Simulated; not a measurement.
Input of a run:

The input input.yaml:

```yaml
crystal:
  lattice:
    - [3.1837189491, 0.0, 0.0]
    - [-1.5918594745, 2.7571814884, 0.0]
    - [0.0, 0.0, 34.47923848]
  atoms:
    - { symbol: Mo, position: [0.3333333333, 0.6666666667, 0.09355563] }
    - { symbol: Mo, position: [0.3333333333, 0.6666666667, 0.72090303] }
    - { symbol: Mo, position: [0.6666666667, 0.3333333333, 0.27909697] }
    - { symbol: Mo, position: [0.6666666667, 0.3333333333, 0.90644437] }
    - { symbol: S, position: [0.6666666667, 0.3333333333, 0.0485463] }
    - { symbol: S, position: [0.6666666667, 0.3333333333, 0.67591175] }
    - { symbol: S, position: [0.3333333333, 0.6666666667, 0.23408966] }
    - { symbol: S, position: [0.3333333333, 0.6666666667, 0.86143131] }
    - { symbol: S, position: [0.6666666667, 0.3333333333, 0.13856869] }
    - { symbol: S, position: [0.6666666667, 0.3333333333, 0.76591034] }
    - { symbol: S, position: [0.3333333333, 0.6666666667, 0.32408825] }
    - { symbol: S, position: [0.3333333333, 0.6666666667, 0.9514537] }
hamiltonian:
  xc: pbe
  pseudopotentials: { kind: paw }
kpoints:
  mp_grid: { grid: [7, 7, 1] }
scf:
  occupations: { method: fermi_dirac, width: 0.05 }
output:
  forces: true
  stress: true
  eigenvalues: true
relax:
  f_tol: 0.01
  max_steps: 40
```

Potentials or basis: built-in PAW.

Command:

```sh
$ dft run input.yaml --threads 4 --pin off --max-ram 11264MiB --backend cpu --events-out ev --progress --plain --runs-dir out
```

Question: Predict the energy gained by relaxing.

Answer: 5.3 meV/atom.

Question: Predict the band gap on the k mesh.

Answer: 1.68 eV, indirect (least direct gap 2.13 eV).

Step by step:
```csv
step,energy change (eV),largest force (eV/Å)
1,0.0000,0.2192
2,-0.0237,0.0799
3,-0.0387,0.1050
4,-0.0500,0.0079
5,-0.0500,0.0079
6,-0.0565,0.0107
7,-0.0605,0.0035
8,-0.0605,0.0035
9,-0.0628,0.0025
10,-0.0638,0.0011
```

Caveat: odd divisions of the mesh miss points on the zone boundary, where band edges often lie, so the gap on the mesh can be too wide; without dispersion, layers of such crystals drift apart on relaxing, which shifts levels and gaps.

Time and hardware: the PBE relaxation behind this (12 atoms in its input) took 34 s of wall time on 4 threads of Arm Neoverse V1, with a peak memory of 0.82 GiB. The host was shared, so the time is rough. The program was a development build.
